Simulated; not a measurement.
# WSe2: the cell at several levels of theory

Aim: relax WSe2 in the 2H-MoS2 structure with PBE-D3(BJ) and r2SCAN+rVV10 and see how far the functionals disagree on the cell.

The runs shown are made with an electronic-structure code. PAW datasets, plane waves, zero pressure. Calculated at 0 K for a non-magnetic cell.

**Experimental background.**

“Random anion distribution in MSxSe2−x (M = Mo, W) crystals and nanosheets”, 2018, pmc:9078701 quotes, for a bulk crystal of WSe2: lattice constant a 3.282 ± 0.001 Å.

From “Pressure coefficients for direct optical transitions in MoS2, MoSe2, WS2, and WSe2 crystals and semiconductor to metal transitions”, 2016, pmc:4877596, for a bulk crystal of WSe2: lattice constant c 12.96 Å.

How close the calculation comes is told below.

### Step 1. The structure to begin with

This is the cell as the run starts from it, not yet at rest; its lengths are not the crystal's.

It is hexagonal, P6_3/mmc (No. 194); conventional cell a = 3.809 Å, c = 13.378 Å, 28.01 Å³ an atom. Around W lie 6 Se at 2.88 Å; around Se lie 3 W at 2.88 Å.

The structure in full:

Space group P6_3/mmc (No. 194). a = 3.809 Å, b = 3.809 Å, c = 13.378 Å, α = 90.00°, β = 90.00°, γ = 120.00°
```
atom  site  symmetry       x       y       z
   W    2c      -6m2  0.3333  0.6667  0.2500
  Se    4f       3m.  0.6667  0.3333  0.3890
```

### Step 2. Relaxation with PBE-D3(BJ)

Contents of input.yaml:

```yaml
crystal:
  lattice:
    - [3.80886081, 0.0, 0.0]
    - [-1.904430405, 3.2985702209, 0.0]
    - [0.0, 0.0, 13.37777544]
  atoms:
    - { symbol: W, position: [0.3333333333, 0.6666666667, 0.25] }
    - { symbol: W, position: [0.6666666667, 0.3333333333, 0.75] }
    - { symbol: Se, position: [0.6666666667, 0.3333333333, 0.3889949972] }
    - { symbol: Se, position: [0.6666666667, 0.3333333333, 0.1110050028] }
    - { symbol: Se, position: [0.3333333333, 0.6666666667, 0.8889949972] }
    - { symbol: Se, position: [0.3333333333, 0.6666666667, 0.6110050028] }
kpoints:
  mp_grid: { grid: [12, 12, 2] }
hamiltonian:
  xc: pbe
  dispersion: d3bj
scf:
  occupations: { method: fermi_dirac, width: 0.02 }
relax:
  f_tol: 0.005
  cell: {}
```

Started as:

```sh
dft run input.yaml --threads 2 --pin off --max-ram 20275MiB --backend cpu --events-out ev --progress --plain --runs-dir out
```

What it wrote:

```text
Engine: dft, x86_64-unknown-linux-gnu
Pseudopotentials: kind: paw
Pseudopotential: W, paw, valence charge 14, recommended cutoff 420 eV (normal), W.paw
Pseudopotential: Se, paw, valence charge 16, recommended cutoff 420 eV (normal), Se.paw
Functional definition: PBE
  parameter kappa = 0.804
  parameter beta = 0.06672455060314922
  exchange = pbe_x(kappa = kappa, mu = beta*pi^2/3)
  correlation = pbe_c(beta = beta)
Crystal: 6 atoms, lattice volume = 168.076 Å³
Basis set: ecut = 420 eV, 3273 PW (Γ), exchange–correlation on 54×54×180 points (8 copies of the dense FFT grid, shifted against one another)
Bands: 56, of which v1, the nominal top of the filled ones, is band 46 counted from 1 (45 counted from 0)
Symmetry: 24 space group operations
Space group: P63/mmc (ITA 194), of the structure as read, at distance tolerance 5.5e-5 Å
k-points: 38 of 288
Non-local potential: W, projectors of the file, l = 0: 3, l = 1: 2, l = 2: 2, l = 3: 1
Non-local potential: Se, projectors of the file, l = 0: 2, l = 1: 2, l = 2: 3, l = 3: 1
PAW form: soft (Blöchl's): semilocal exchange-correlation on the pseudo side does not see the compensation charge
PAW one-centre angular grid: W, 590 points (default); XC on 64 Gauss nodes
PAW one-centre angular grid: Se, 590 points (default); XC on 64 Gauss nodes
Initial density: superposition of atomic densities (neutral atoms: chi_scale 0, normalization atom), corrected by the library's trained network
Initial wavefunctions: pseudopotential atomic-orbital guess
Functional: x = pbe(κ = 0.804, μ = 0.2195149727645171), c = pbe(β = 0.06672455060314922)
SCF iter   1: F=—  HF=-42646.345136 eV  |F-HF|=—  |Δ(HF+E_count)|=         —  Δρ=5.20e-3  dr2=8.78e-2  ethr=1.77e-3  ⟨swp⟩=6.6  Hψ=7957  notcnv=0  defer=3
preconditioner: auto → Resta (q_TF=auto, 2.468 Å⁻¹)  ε∞=7.8  [insulator: Δε(μ)=0.687 eV  Ē_g=6.603 eV  σ=0.020 eV  W_gap=1.00  n_scr=52 (ndim 8)  ℏωp=17.2 eV  f_vac=0.051  D(μ)=0.00/eV (n_scr^D=0)  ε∞_Penn≈7.8]
SCF iter   2: F=—  HF=-42646.348781 eV  |F-HF|=—  |Δ(HF+E_count)|=   3.64e-3  Δρ=3.14e-3  dr2=2.18e-2  ethr=9.55e-5  ⟨swp⟩=2.0  Hψ=2833  notcnv=0  defer=72
SCF iter   3: F=—  HF=-42646.348934 eV  |F-HF|=—  |Δ(HF+E_count)|=   1.53e-4  Δρ=1.73e-3  dr2=3.64e-3  ethr=2.37e-5  ⟨swp⟩=2.0  Hψ=2545  notcnv=0  defer=72
SCF iter   4: F=—  HF=-42646.351612 eV  |F-HF|=—  |Δ(HF+E_count)|=   2.68e-3  Δρ=3.35e-4  dr2=2.27e-4  ethr=3.95e-6  ⟨swp⟩=2.0  Hψ=2952  notcnv=0  defer=72
SCF iter   5: F=—  HF=-42646.351723 eV  |F-HF|=—  |Δ(HF+E_count)|=   1.10e-4  Δρ=6.53e-5  dr2=1.07e-5  ethr=2.47e-7  ⟨swp⟩=2.0  Hψ=2608  notcnv=0  defer=72
SCF iter   6: F=—  HF=-42646.351655 eV  |F-HF|=—  |Δ(HF+E_count)|=   6.81e-5  Δρ=2.84e-5  dr2=1.99e-6  ethr=1.16e-8  ⟨swp⟩=2.0  Hψ=3715  notcnv=0  defer=72
SCF iter   7: F=—  HF=-42646.351655 eV  |F-HF|=—  |Δ(HF+E_count)|=   4.32e-7  Δρ=7.66e-6  dr2=1.71e-7  ethr=2.16e-9  ⟨swp⟩=2.0  Hψ=2640  notcnv=0  defer=72
SCF iter   8: F=-42646.351655 eV  HF=-42646.351655 eV  |F-HF|=1.16e-8  |Δ(HF+E_count)|=   8.26e-8  Δρ=1.44e-6  dr2=5.93e-9  ethr=1.09e-10  ⟨swp⟩=4.0  Hψ=6282  notcnv=0
SCF 1 converged in 8 iterations: F = -42646.351655 eV  dr2 = 5.93e-9
relax step   1: F+E_penalty+E_count = -42646.35165507 eV  Δ(F+E_penalty+E_count) = +0.000e0 eV  max|allowed force component| = 3.232e0 eV/Å  Δτ_max = 0.0000 Å  P = -23.850 GPa  Ω = 168.076 Å³  (8 SCF iters, dr2 threshold 1.00e-7 eV, accepted)
Crystal: 6 atoms, lattice volume = 145.799 Å³
Basis set: ecut = 420 eV, 2803 PW (Γ), exchange–correlation on 54×54×180 points (8 copies of the dense FFT grid, shifted against one another)
Initial density: handed on by an earlier stage of this run
Initial wavefunctions: those handed on with the density
iter 1 solved again at ethr=7.52e-4 eV; its pass at ethr=3.10e-3 eV (dr2=6.92e-1 eV) is discarded
SCF iter   1: F=—  HF=-42650.459664 eV  |F-HF|=—  |Δ(HF+E_count)|=         —  Δρ=1.47e-2  dr2=6.79e-1  ethr=7.52e-4  ⟨swp⟩=1.3  Hψ=9211  notcnv=0
preconditioner: auto → Resta (q_TF=auto, 2.527 Å⁻¹)  ε∞=6.5  [insulator: Δε(μ)=0.171 eV  Ē_g=7.842 eV  σ=0.020 eV  W_gap=0.96  n_scr=52 (ndim 8)  ℏωp=18.5 eV  f_vac=0.067  D(μ)=0.03/eV (n_scr^D=0)  ε∞_Penn≈6.5]
SCF iter   2: F=—  HF=-42650.369462 eV  |F-HF|=—  |Δ(HF+E_count)|=   9.02e-2  Δρ=6.58e-3  dr2=6.34e-2  ethr=7.38e-4  ⟨swp⟩=2.1  Hψ=2686  notcnv=0
SCF iter   3: F=—  HF=-42650.361089 eV  |F-HF|=—  |Δ(HF+E_count)|=   8.37e-3  Δρ=3.71e-3  dr2=2.51e-2  ethr=6.89e-5  ⟨swp⟩=2.3  Hψ=3060  notcnv=0  defer=73
SCF iter   4: F=—  HF=-42650.357929 eV  |F-HF|=—  |Δ(HF+E_count)|=   3.16e-3  Δρ=7.20e-4  dr2=1.13e-3  ethr=2.72e-5  ⟨swp⟩=2.0  Hψ=2895  notcnv=0  defer=75
SCF iter   5: F=—  HF=-42650.358016 eV  |F-HF|=—  |Δ(HF+E_count)|=   8.64e-5  Δρ=4.17e-4  dr2=2.49e-4  ethr=1.23e-6  ⟨swp⟩=2.0  Hψ=3665  notcnv=0  defer=75
SCF iter   6: F=—  HF=-42650.358267 eV  |F-HF|=—  |Δ(HF+E_count)|=   2.52e-4  Δρ=8.94e-5  dr2=1.69e-5  ethr=2.71e-7  ⟨swp⟩=2.0  Hψ=2697  notcnv=0  defer=75
SCF iter   7: F=—  HF=-42650.358302 eV  |F-HF|=—  |Δ(HF+E_count)|=   3.43e-5  Δρ=2.39e-5  dr2=1.36e-6  ethr=1.83e-8  ⟨swp⟩=2.0  Hψ=2736  notcnv=0  defer=75
SCF iter   8: F=-42650.358305 eV  HF=-42650.358305 eV  |F-HF|=3.12e-7  |Δ(HF+E_count)|=   3.31e-6  Δρ=7.53e-6  dr2=1.14e-7  ethr=6.52e-10  ⟨swp⟩=4.9  Hψ=6524  notcnv=0
SCF 2 converged in 8 iterations: F = -42650.358305 eV  dr2 = 1.14e-7
relax step   2: F+E_penalty+E_count = -42650.35830546 eV  Δ(F+E_penalty+E_count) = -4.007e0 eV  max|allowed force component| = 6.982e-1 eV/Å  Δτ_max = 0.1662 Å  P = -14.042 GPa  Ω = 145.799 Å³  energy of the carried Pulay correction = +1.945e-3 eV  (8 SCF iters, dr2 threshold 6.00e-7 eV, accepted)
Crystal: 6 atoms, lattice volume = 130.573 Å³
Basis set: ecut = 420 eV, 2539 PW (Γ), exchange–correlation on 54×54×180 points (8 copies of the dense FFT grid, shifted against one another)
iter 1 solved again at ethr=4.13e-4 eV; its pass at ethr=3.10e-3 eV (dr2=3.80e-1 eV) is discarded
SCF iter   1: F=—  HF=-42651.674769 eV  |F-HF|=—  |Δ(HF+E_count)|=         —  Δρ=8.02e-3  dr2=3.80e-1  ethr=4.13e-4  ⟨swp⟩=1.8  Hψ=9839  notcnv=0
preconditioner: auto → Resta (q_TF=auto, 2.574 Å⁻¹)  ε∞=6.1  [insulator: Δε(μ)=0.336 eV  Ē_g=8.610 eV  σ=0.020 eV  W_gap=1.00  n_scr=40 (ndim 8)  ℏωp=19.5 eV  f_vac=0.052  D(μ)=0.00/eV (n_scr^D=0)  ε∞_Penn≈6.1]
SCF iter   2: F=—  HF=-42651.622296 eV  |F-HF|=—  |Δ(HF+E_count)|=   5.25e-2  Δρ=3.43e-3  dr2=2.26e-2  ethr=4.13e-4  ⟨swp⟩=2.5  Hψ=2794  notcnv=0
SCF iter   3: F=—  HF=-42651.618190 eV  |F-HF|=—  |Δ(HF+E_count)|=   4.11e-3  Δρ=1.68e-3  dr2=9.95e-3  ethr=2.46e-5  ⟨swp⟩=2.1  Hψ=3110  notcnv=0  defer=10
SCF iter   4: F=—  HF=-42651.616810 eV  |F-HF|=—  |Δ(HF+E_count)|=   1.38e-3  Δρ=5.30e-4  dr2=6.06e-4  ethr=1.08e-5  ⟨swp⟩=2.0  Hψ=2981  notcnv=0  defer=10
SCF iter   5: F=—  HF=-42651.616830 eV  |F-HF|=—  |Δ(HF+E_count)|=   2.00e-5  Δρ=2.65e-4  dr2=1.13e-4  ethr=6.59e-7  ⟨swp⟩=2.0  Hψ=3769  notcnv=0  defer=10
SCF iter   6: F=—  HF=-42651.616938 eV  |F-HF|=—  |Δ(HF+E_count)|=   1.08e-4  Δρ=5.77e-5  dr2=5.42e-6  ethr=1.22e-7  ⟨swp⟩=2.0  Hψ=2801  notcnv=0  defer=10
SCF iter   7: F=-42651.616953 eV  HF=-42651.616952 eV  |F-HF|=9.76e-7  |Δ(HF+E_count)|=   1.38e-5  Δρ=1.55e-5  dr2=3.71e-7  ethr=6.52e-10  ⟨swp⟩=5.0  Hψ=7965  notcnv=0
SCF 3 converged in 7 iterations: F = -42651.616953 eV  dr2 = 3.71e-7
relax step   3: F+E_penalty+E_count = -42651.61695292 eV  Δ(F+E_penalty+E_count) = -1.259e0 eV  max|allowed force component| = 4.294e-1 eV/Å  Δτ_max = 0.0080 Å  P = -4.798 GPa  Ω = 130.573 Å³  energy of the carried Pulay correction = +3.443e-3 eV  (7 SCF iters, dr2 threshold 6.00e-7 eV, accepted)
[... 12 lines left out ...]
relax step   4: F+E_penalty+E_count = -42651.99795071 eV  Δ(F+E_penalty+E_count) = -3.810e-1 eV  max|allowed force component| = 1.989e-1 eV/Å  Δτ_max = 0.1019 Å  P = +0.598 GPa  Ω = 116.812 Å³  energy of the carried Pulay correction = +4.934e-3 eV  (7 SCF iters, dr2 threshold 6.00e-7 eV, accepted)
[... 12 lines left out ...]
relax step   5: F+E_penalty+E_count = -42652.01502492 eV  Δ(F+E_penalty+E_count) = -1.707e-2 eV  max|allowed force component| = 2.223e-2 eV/Å  Δτ_max = 0.0327 Å  P = -0.126 GPa  Ω = 119.670 Å³  energy of the carried Pulay correction = +4.613e-3 eV  (7 SCF iters, dr2 threshold 6.00e-7 eV, accepted)
[... 10 lines left out ...]
relax step   6: F+E_penalty+E_count = -42652.01552644 eV  Δ(F+E_penalty+E_count) = -5.015e-4 eV  max|allowed force component| = 3.902e-3 eV/Å  Δτ_max = 0.0090 Å  P = -0.025 GPa  Ω = 119.016 Å³  energy of the carried Pulay correction = +4.686e-3 eV  (6 SCF iters, dr2 threshold 6.71e-8 eV, accepted)
[... 10 lines left out ...]
relax step   7: F+E_penalty+E_count = -42652.01555841 eV  Δ(F+E_penalty+E_count) = -3.197e-5 eV  max|allowed force component| = 6.752e-4 eV/Å  Δτ_max = 0.0019 Å  P = +0.017 GPa  Ω = 119.087 Å³  energy of the carried Pulay correction = +4.678e-3 eV  (6 SCF iters, dr2 threshold 8.51e-9 eV, accepted)
Basis set: ecut = 420 eV, 2347 PW (Γ), exchange–correlation on 48×48×180 points (8 copies of the dense FFT grid, shifted against one another)
Initial wavefunctions: pseudopotential atomic-orbital guess (no wavefunctions were taken with the density)
iter 1 solved again at ethr=5.76e-8 eV; its pass at ethr=3.10e-3 eV (dr2=5.30e-5 eV) is discarded
SCF iter   1: F=—  HF=-42652.011428 eV  |F-HF|=—  |Δ(HF+E_count)|=         —  Δρ=3.03e-4  dr2=1.41e-5  ethr=5.76e-8  ⟨swp⟩=3.5  Hψ=13186  notcnv=0
preconditioner: auto → Resta (q_TF=auto, 2.613 Å⁻¹)  ε∞=6.1  [insulator: Δε(μ)=0.896 eV  Ē_g=9.010 eV  σ=0.020 eV  W_gap=1.00  n_scr=40 (ndim 8)  ℏωp=20.4 eV  f_vac=0.030  D(μ)=0.00/eV (n_scr^D=0)  ε∞_Penn≈6.1]
SCF iter   2: F=—  HF=-42652.011461 eV  |F-HF|=—  |Δ(HF+E_count)|=   3.28e-5  Δρ=1.60e-4  dr2=4.40e-6  ethr=1.54e-8  ⟨swp⟩=2.1  Hψ=3026  notcnv=0
SCF iter   3: F=—  HF=-42652.011461 eV  |F-HF|=—  |Δ(HF+E_count)|=   2.58e-7  Δρ=3.78e-5  dr2=5.52e-7  ethr=4.78e-9  ⟨swp⟩=2.0  Hψ=3850  notcnv=0
SCF iter   4: F=—  HF=-42652.011461 eV  |F-HF|=—  |Δ(HF+E_count)|=   9.05e-8  Δρ=7.96e-6  dr2=4.03e-8  ethr=6.00e-10  ⟨swp⟩=3.0  Hψ=3850  notcnv=0
SCF iter   5: F=—  HF=-42652.011461 eV  |F-HF|=—  |Δ(HF+E_count)|=   4.28e-9  Δρ=2.24e-6  dr2=2.44e-9  ethr=4.38e-11  ⟨swp⟩=2.0  Hψ=2526  notcnv=0
SCF iter   6: F=—  HF=-42652.011461 eV  |F-HF|=—  |Δ(HF+E_count)|=  2.69e-10  Δρ=2.30e-7  dr2=1.03e-10  ethr=2.65e-12  ⟨swp⟩=2.9  Hψ=4100  notcnv=0
SCF iter   7: F=-42652.011461 eV  HF=-42652.011461 eV  |F-HF|=2.91e-11  |Δ(HF+E_count)|=  7.28e-12  Δρ=5.16e-8  dr2=6.23e-12  ethr=1.00e-12  ⟨swp⟩=4.0  Hψ=6469  notcnv=0
SCF 8 converged in 7 iterations: F = -42652.011461 eV  dr2 = 6.23e-12
relax step   8: F+E_penalty+E_count = -42652.01146137 eV  Δ(F+E_penalty+E_count) = +4.097e-3 eV  max|allowed force component| = 1.496e-3 eV/Å  Δτ_max = 0.0000 Å  P = +0.015 GPa  Ω = 119.087 Å³  stress off target by 2.26e-2 GPa  SCF on the basis re-selected at this cell (its energy is not comparable with the rows above)  (7 SCF iters)
basis re-selected at this cell: Δ(F+E_penalty+E_count) = +4.097e-3 eV, ΔP = -0.003 GPa vs the last step (what re-selecting the basis moved, of the pressure what is left beyond the Pulay correction that the steps carried, after the strain that the cell walked since its last selection, with what the two solves' SCF thresholds leave and, on support functions, any second-order correction that the steps lacked; it is no measure of the basis error at this ecutwfc). The dense FFT grid was sized anew with the basis: this SCF ran on 24×24×90 points, the steps before it on 27×27×90, so part of this shift can come from that change (see relax.cell in the input reference). This SCF's stress stands 2.26e-2 GPa from its target on what of the cell is left free (relax.cell.stress_tol is 5.00e-2 GPa) and its largest allowed force component is 1.50e-3 eV/Å (relax.f_tol is 5.00e-3 eV/Å): within both
SCF converged after 7 iterations
Free energy (F): -42652.011461 eV
Harris-Foulkes:  -42652.011461 eV  (|F-HF|=2.91e-11)
Internal energy: -42652.011461 eV  (E = F + TS)
E sigma→0 (E₀):  -42652.011461 eV
Fermi energy:    13.776964 eV
--- Per-component energies (eV) ---
  E_band       = -1649.133843
  E_kinetic    = 1379.930632
  E_local      = -11081.302932  (includes V_loc(G=0)·N_el)
  E_nonlocal   = -2379.684530
  E_hartree    = 5341.027709
  E_xc         = -953.519311
  E_vxc        = -874.218152  (∫ρ·V_xc dr)
  E_paw        = -24771.118194  (= ΣΔE_a)
  E_vpaw       = 624.088159  (= ΣTr[D̂ρ^β])
  E_aug_tail   = -0.002511  (compensation charges beyond the density's cutoff)
  E_ewald      = -10184.488885
  E_disp       = -2.853439  (pairwise vdW)
  E_smearing   = -0.000000  (= −TS)
  E_closure    = 0.000000  (closes the sum)
  Σ components = -42652.011461   (vs F -42652.011461, Δ=0.00e0)
--- Forces (eV/Å), atoms counted from 1 ---
  atom   1  W      0.00000000     0.00000000    -0.00000000
  atom   2  W     -0.00000000    -0.00000000     0.00000000
  atom   3  Se    -0.00000000    -0.00000000     0.00149649
  atom   4  Se    -0.00000000    -0.00000000    -0.00149649
  atom   5  Se     0.00000000     0.00000000     0.00149649
  atom   6  Se     0.00000000     0.00000000    -0.00149649
  max |Σ_I F_I| component: 1.50e-17 eV/Å
--- Stress (GPa, compression-positive) ---
        0.022588       0.000000       0.000000
        0.000000       0.022588      -0.000000
        0.000000      -0.000000      -0.001337
  P = ⅓ Tr σ = 0.0146 GPa (0.146 kbar)
--- Relaxed structure (7 steps of the walk, 7 accepted, 1 SCFs on fresh bases) ---
  F+E_penalty+E_count = -42652.01146137 eV   max|allowed force component| = 1.496e-3 eV/Å   (the final SCF, on the basis selected at the relaxed cell)
  cell:  # Å, volume = 119.0871 Å³
    - [3.2787362193805634, 1.772308873474033e-33, 1.2898009722314139e-17]
    - [-1.6393681096902817, 2.839468858291716, -6.44900486115707e-18]
    - [4.53013870278643e-17, -4.513009189446179e-33, 12.791488299760614]
  atoms:
    - { symbol: W, position: [0.3333333333333333, 0.6666666666666666, 0.24999999999999997] }
    - { symbol: W, position: [0.6666666666666665, 0.3333333333333333, 0.7499999999999999] }
    - { symbol: Se, position: [0.6666666666666665, 0.3333333333333333, 0.38167713785597246] }
    - { symbol: Se, position: [0.6666666666666665, 0.3333333333333333, 0.11832286214402755] }
    - { symbol: Se, position: [0.3333333333333333, 0.6666666666666666, 0.881677137855972] }
    - { symbol: Se, position: [0.3333333333333333, 0.6666666666666666, 0.6183228621440277] }
```

It took 46 s on 2 threads of AMD EPYC 7R13 (Zen 3), shared host; peak memory 0.84 GiB.

Step by step:

```tsv
step	energy change (meV/atom)	largest force (eV/Å)	pressure (GPa)	volume (Å³/atom)
1	0.0	3.2320	-23.85	28.013
2	-667.8	0.6982	-14.04	24.300
3	-877.5	0.4294	-4.80	21.762
4	-941.0	0.1989	0.60	19.469
5	-943.9	0.0222	-0.13	19.945
6	-944.0	0.0039	-0.02	19.836
7	-944.0	0.0007	0.02	19.848
8	-943.3	0.0015	0.01	19.848
```

Step 8 solves the same cell on a plane-wave basis chosen anew, so the energy can jump there without a move.

The table lists every geometry solved, with passes on a fresh basis, whose energies don't compare exactly with the rows above.

|  | before | after | change |
| --- | --- | --- | --- |
| a (Å) | 3.809 | 3.279 | -13.92 % |
| c (Å) | 13.378 | 12.791 | -4.38 % |
| volume (Å³/atom) | 28.013 | 19.848 | -29.15 % |
| shortest distance (Å) | 2.880 | 2.534 | -12.01 % |
| space group | P6_3/mmc | P6_3/mmc | same |

### Step 3. r2SCAN+rVV10: cell and atoms

Start: the result of step 2.

Contents of input.yaml:

```yaml
crystal:
  lattice:
    - [3.2787362194, 0.0, 0.0]
    - [-1.6393681097, 2.8394688583, 0.0]
    - [0.0, 0.0, 12.7914882998]
  atoms:
    - { symbol: W, position: [0.3333333333, 0.6666666667, 0.25] }
    - { symbol: W, position: [0.6666666667, 0.3333333333, 0.75] }
    - { symbol: Se, position: [0.6666666667, 0.3333333333, 0.3816771379] }
    - { symbol: Se, position: [0.6666666667, 0.3333333333, 0.1183228621] }
    - { symbol: Se, position: [0.3333333333, 0.6666666667, 0.8816771379] }
    - { symbol: Se, position: [0.3333333333, 0.6666666667, 0.6183228621] }
kpoints:
  mp_grid: { grid: [12, 12, 2] }
hamiltonian:
  xc: r2scan
  dispersion: rvv10
scf:
  occupations: { method: fermi_dirac, width: 0.02 }
relax:
  f_tol: 0.005
  cell: {}
```

Started as:

```sh
dft run input.yaml --threads 2 --pin off --max-ram 20275MiB --backend cpu --events-out ev --progress --plain --runs-dir out
```

What it wrote (excerpt; [...] marks lines left out):

```text
[...]
Pseudopotentials: kind: paw
Pseudopotential: W, paw, valence charge 14, recommended cutoff 500 eV (meta_gga), W.paw
Pseudopotential: Se, paw, valence charge 16, recommended cutoff 500 eV (meta_gga), Se.paw
Functional definition: r2SCAN+rVV10
[...]
Crystal: 6 atoms, lattice volume = 119.087 Å³
Basis set: ecut = 500 eV, 2969 PW (Γ), exchange–correlation on 108×108×432 points (64 copies of the dense FFT grid, shifted against one another)
Bands: 56, of which v1, the nominal top of the filled ones, is band 46 counted from 1 (45 counted from 0)
Symmetry: 24 space group operations
Space group: P63/mmc (ITA 194), of the structure as read, at distance tolerance 4.9e-5 Å
k-points: 38 of 288
[...]
rVV10 density: all electrons in the spheres
[...]
  P = ⅓ Tr σ = 0.0153 GPa (0.153 kbar)
--- Relaxed structure (5 steps of the walk, 4 accepted, 1 SCFs on fresh bases) ---
  F+E_penalty+E_count = -42700.00370861 eV   max|allowed force component| = 1.355e-3 eV/Å   (the final SCF, on the basis selected at the relaxed cell)
  cell:  # Å, volume = 123.9806 Å³
    - [3.2996674461717075, -3.4226367361727492e-34, -2.5669775521295616e-34]
    - [-1.6498337230858537, 2.8575958324252206, 1.1657805041144883e-33]
    - [-1.0014670631226554e-33, 4.673512961239058e-33, 13.148700907734554]
  atoms:
    - { symbol: W, position: [0.3333333333333333, 0.6666666666666666, 0.25] }
    - { symbol: W, position: [0.6666666666666665, 0.3333333333333333, 0.7499999999999999] }
    - { symbol: Se, position: [0.6666666666666665, 0.3333333333333333, 0.3766602601784616] }
    - { symbol: Se, position: [0.6666666666666665, 0.3333333333333333, 0.12333973982153842] }
    - { symbol: Se, position: [0.3333333333333333, 0.6666666666666666, 0.8766602601784615] }
    - { symbol: Se, position: [0.3333333333333333, 0.6666666666666666, 0.6233397398215385] }
```

It took 81 s on 2 threads of AMD EPYC 7R13 (Zen 3), shared host; peak memory 1.1 GiB.

Ionic steps:

```tsv
step	energy change (meV/atom)	largest force (eV/Å)	pressure (GPa)	volume (Å³/atom)
1	0.0	0.3131	0.61	19.848
2*	34.3	1.0349	0.21	22.199
3	-6.3	0.0061	-0.01	20.605
4	-6.3	0.0024	0.03	20.646
5	-6.3	0.0013	0.01	20.663
6	-6.5	0.0014	0.02	20.663
```

A star marks a trial step that the optimiser took back.

Step 6 solves the same cell on a plane-wave basis chosen anew, so the energy can jump there without a move.

The table lists every geometry solved, with passes on a fresh basis, whose energies don't compare exactly with the rows above.

|  | before | after | change |
| --- | --- | --- | --- |
| a (Å) | 3.279 | 3.300 | +0.64 % |
| c (Å) | 12.791 | 13.149 | +2.79 % |
| volume (Å³/atom) | 19.848 | 20.663 | +4.11 % |
| shortest distance (Å) | 2.534 | 2.530 | -0.14 % |
| space group | P6_3/mmc | P6_3/mmc | same |

### Step 4. The cells side by side

| level | a (Å) | c (Å) | volume (Å³/atom) | space group | SCF geometries |
| --- | --- | --- | --- | --- | --- |
| PBE-D3(BJ) | 3.279 | 12.791 | 19.848 | P6_3/mmc | 8 |
| r2SCAN+rVV10 | 3.300 | 13.149 | 20.663 | P6_3/mmc | 6 |

**Reading.** The first relaxation changed the volume by -29.1 % from the start. The volume runs from PBE-D3(BJ) (least) to r2SCAN+rVV10 (most), a spread of 4.1 %, or 1.4 % in length if all axes shared it alike. A measured a is 3.282 Å (quoted in “Random anion distribution in MSxSe2−x (M = Mo, W) crystals and nanosheets”, 2018, pmc:9078701); the misses are PBE-D3(BJ) -0.1 %, r2SCAN+rVV10 +0.5 %. A measured c is 12.96 Å (quoted in “Pressure coefficients for direct optical transitions in MoS2, MoSe2, WS2, and WSe2 crystals and semiconductor to metal transitions”, 2016, pmc:4877596); the misses are PBE-D3(BJ) -1.3 %, r2SCAN+rVV10 +1.5 %. 3 values of this kind are on record (12.95 to 12.977 Å); this one was drawn at random. The calculation is for a static lattice, without the thermal expansion and zero-point motion that a measured cell holds.
